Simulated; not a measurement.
Crystal: BaMg2Sb2.

```
CELL_PARAMETERS angstrom
4.77000 0.00000 0.00000
-2.38500 4.13094 0.00000
0.00000 0.00000 8.10000
ATOMIC_POSITIONS crystal
Ba 0.00000 0.00000 0.00000
Sb 0.66667 0.33333 0.73200
Sb 0.33333 0.66667 0.26800
Mg 0.66667 0.33333 0.37530
Mg 0.33333 0.66667 0.62470
```

| Item | Value |
| --- | --- |
| Program | unnamed code |
| Task | single point |
| Functional | PBE |
| Potentials or basis | built-in PAW |
| Cutoff | 420 eV (not typed: the program's choice for these potentials) |
| k mesh | 7 × 7 × 4 |
| Occupations | fermi-dirac, width 0.05 eV |
| Spin | no spin polarisation |

On this cell: pressure 1.2 GPa; largest force 0.094 eV/Å; band gap on the k mesh 0.91 eV, indirect (least direct gap 1.55 eV).

The same run follows on a disturbed copy (atoms moved at random, drawn with an rms of 0.05 Å):

```
Ba Sb Mg
1.0
     4.77000    0.00000    0.00000
    -2.38500    4.13094    0.00000
     0.00000    0.00000    8.10000
Ba Sb Mg
1 2 2
Cartesian
  0.0033 -0.0583 0.0249
  2.3641 1.3911 5.9231
  0.0347 2.7487 2.1991
  2.4177 1.4730 2.9729
  -0.0314 2.7349 5.0694
```

Problem. What does the disturbed cell give?

Solution. The energy moves by +9.7 meV/atom; pressure 1.3 GPa; largest force 0.517 eV/Å; band gap on the k mesh 0.78 eV, indirect (least direct gap 1.46 eV).

Forces on the atoms (eV/Å):
```
Ba   0.015  0.164 -0.178
Sb   0.002 -0.176  0.058
Sb  -0.062  0.269 -0.286
Mg  -0.024 -0.390  0.339
Mg   0.068  0.133  0.067
```

Stress tensor (GPa, compression positive):
```
 1.69  0.07 -0.07
 0.07  0.95 -0.20
-0.07 -0.20  1.25
```

Caveats: odd divisions of the mesh miss points on the zone boundary, where band edges often lie, so the gap on the mesh can be too wide; spin-orbit coupling is left out, which moves the levels of the heavy elements.

A k mesh can miss the band edges.

Run times: of two timed runs behind this (PBE single point; inputs of 5 atoms), the shorter needed 4.3 s of wall time and the longer 25 s, on 2 threads of Arm Neoverse V2. Launch command: `dft run input.yaml --threads 2 --pin off --max-ram 5120MiB --backend cpu --events-out ev --progress --plain --runs-dir out`. The hosts were shared with other jobs. The program was a development build.
